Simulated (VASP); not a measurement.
Crystal: CuF2.

```
Cu F
1.0
     3.15892    0.00000   -0.08822
     0.00000    4.63132    0.00000
    -2.70678    0.00000    4.67593
Cu F
2 4
Direct
  0.50000 0.50000 0.50000
  0.50000 0.00000 0.00000
  0.76037 0.20458 0.79310
  0.23963 0.70458 0.70690
  0.76037 0.29542 0.29310
  0.23963 0.79542 0.20690
```

The cell is a database's computed one.

Base run:

| Item | Value |
| --- | --- |
| Program | VASP 6.6.1 |
| Functional | PBEsol |
| Potentials or basis | VASP PAW PBE potentials, release 64 (Cu, F) |
| Cutoff | 700 eV |
| k mesh | 12 × 8 × 8 |
| Occupations | gaussian, width 0.1 eV |
| Spin | no spin polarisation |

Its results: band gap on the k mesh none (metal or under the smearing width); pressure -0.1 GPa; largest force 0.005 eV/Å.

Question: The run is repeated on the same cell with these changes: potentials or basis from VASP PAW PBE potentials, release 64 (Cu, F) to VASP PAW PBE potentials, release 64 (Cu, F_h); cutoff from 700 eV to 900 eV. What comes out?

Answer: Band gap on the k mesh none (metal or under the smearing width); pressure -0.7 GPa; largest force 0.004 eV/Å.

Caveats: the PAW data sets were made with another functional, which shifts forces and pressure a little; the run has no spin polarisation; semilocal functionals often make such compounds metallic where correlation or magnetic order opens a gap, which also shifts bond lengths; the cutoff is under 1.25 times the usual one of these potentials, so pressure, stress and relaxed cells hold a basis-set (Pulay) error (some runs).

Cost: of two timed runs behind this (PBEsol single point; inputs of 6 atoms), the shorter took 7.8 min of wall time and the longer 12 min, on one MPI rank of Intel Xeon 6975P-C (Granite Rapids). Launch command: `mpirun -np 1 vasp_std > vasp.out`. The hosts were shared with other jobs, which can slow a run.
